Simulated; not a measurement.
**YZn: do energies and stresses tell the same story?**

Level of theory: DFT PBE, scalar-relativistic, plane waves, PAW.

Settings: cutoff 420 eV, Γ-centred mesh 12×12×12 on the computed 2-atom cell, Gaussian smearing of 0.10 eV; no spin polarisation.

Relaxed cell: Pm-3m, a = 3.579 Å, b = 3.579 Å, c = 3.579 Å, α = 90.00°, β = 90.00°, γ = 90.00°, 2 atoms in the primitive cell. Whether it is the stable form of this composition wasn't checked.

Energies at zero smearing and pressures from the stress tensor, at volumes with shape and atoms relaxed:
```json
{"V (Å³/atom)": "20.166", "E − E(first) (meV/atom)": "0.00", "P (GPa)": "9.91"}
{"V (Å³/atom)": "20.853", "E − E(first) (meV/atom)": "-35.76", "P (GPa)": "6.85"}
{"V (Å³/atom)": "21.541", "E − E(first) (meV/atom)": "-59.34", "P (GPa)": "4.22"}
{"V (Å³/atom)": "22.228", "E − E(first) (meV/atom)": "-72.39", "P (GPa)": "1.95"}
{"V (Å³/atom)": "22.916", "E − E(first) (meV/atom)": "-76.37", "P (GPa)": "-0.01"}
{"V (Å³/atom)": "23.603", "E − E(first) (meV/atom)": "-72.56", "P (GPa)": "-1.69"}
{"V (Å³/atom)": "24.291", "E − E(first) (meV/atom)": "-62.08", "P (GPa)": "-3.13"}
{"V (Å³/atom)": "25.207", "E − E(first) (meV/atom)": "-39.36", "P (GPa)": "-4.75"}
```

Q: Check P = −dE/dV between neighbouring volumes, and get the bulk modulus from the pressures alone.

A: With 1 eV/Å³ = 160.2 GPa:
```csv
middle V (Å³/atom),−ΔE/ΔV (GPa),mean P (GPa)
20.510,8.334,8.382
21.197,5.495,5.536
21.885,3.042,3.082
22.572,0.928,0.969
23.259,-0.888,-0.849
23.947,-2.443,-2.411
24.749,-3.972,-3.941
```

The two differ by 0.05 GPa at most. The mean of two end pressures misses the average over a step by about ΔV² P″/12, up to 0.04 GPa here; with that taken off 0.02 GPa remains. Around V = 22.916 Å³/atom, the two neighbours give B = −V ΔP/ΔV = 22.916 × 3.64 / 1.375 = 60.6 GPa, against B0 = 60.3 GPa from the Birch–Murnaghan fit of the energies.

Wall times with 2 atoms in the input, where recorded: PBE single point (8 runs), 2.8 to 18 s each; PBE cell relaxation, 14 s. They ran on one thread of Arm Neoverse V1. Launch command: `dft run input.yaml --threads 1 --pin off --max-ram 2560MiB --backend cpu --events-out ev --progress --plain --runs-dir out`. The times give a sense of scale, and aren't a controlled comparison. The hosts were shared with other jobs. The program was a development build.
